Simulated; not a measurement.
# How much does the functional matter for the cell of CaH$_{2}$O$_{2}$?

The starting cell is an entry of the Crystallography Open Database (1993):

```xyz
5
Lattice="3.5890 0.0000 0.0000 -1.7945 3.1082 0.0000 0.0000 0.0000 4.9110" Properties=species:S:1:pos:R:3 pbc="T T T"
Ca    0.0000    0.0000    0.0000
H     0.0000    2.0721    2.8066
H     1.7945    1.0361    2.1044
O     0.0000    2.0721    3.7613
O     1.7945    1.0361    1.1497
```

Atoms and cell were relaxed at zero pressure with plane-wave PAW DFT (one set of PAW datasets, made under PBE, for all functionals; 420 eV; 6×6×6 Γ-centred mesh, fermi-dirac occupations of width 0.020 eV; no spin polarisation, no spin-orbit coupling, no dispersion correction), keeping the symmetry (P-3m1, No. 164).

Question: How do the functionals compare with each other and with the entry?

Answer: The relaxed conventional cells:

| functional | a (Å) | c (Å) | volume (Å³/atom) | formation energy (eV/atom) |
| --- | --- | --- | --- | --- |
| LDA | 3.498 | 4.618 | 9.79 | -2.158 |
| PBEsol | 3.561 | 4.766 | 10.47 | -1.948 |
| PBE | 3.623 | 4.996 | 11.36 | -1.884 |
| the entry | 3.589 | 4.911 | 10.96 | – |

LDA gives the smallest volume and PBE the largest, 16.1 % more, the usual order, since LDA overbinds and PBE's gradient terms loosen the lattice. Against the entry's volume: LDA -10.7 %, PBEsol -4.5 %, PBE +3.7 %. No verdict is drawn from this: no functional comes within 3 %, so the entry may be off as well as the functionals. The axis c stretches most from LDA to PBE (8.2 %), the mark of a weakly bound direction, where the missing dispersion matters. The formation energies span 0.27 eV an atom, lowest under LDA.

Caveats: each relaxation keeps the start's symmetry, so a distorted cell may lie lower; computed cells are at 0 K with fixed nuclei, while the entry holds thermal expansion, often some tenths of a per cent in volume and more in soft crystals; without dispersion the spacing of weakly bound layers is ill defined; zero-point motion swells measured cells of hydrides; formation energies are at zero smearing against the elements' usual phases under the same functional, gases as free molecules, uncorrected.

Timing: 4 timed runs behind this (inputs of 5 atoms) took 6.4 to 23 s of wall time each, on 2 threads of Arm Neoverse V2. Launch command: `dft run input.yaml --threads 2 --pin off --max-ram 5632MiB --backend cpu --events-out ev --progress --plain --runs-dir out`. The hosts were shared with other jobs. The program was a development build.
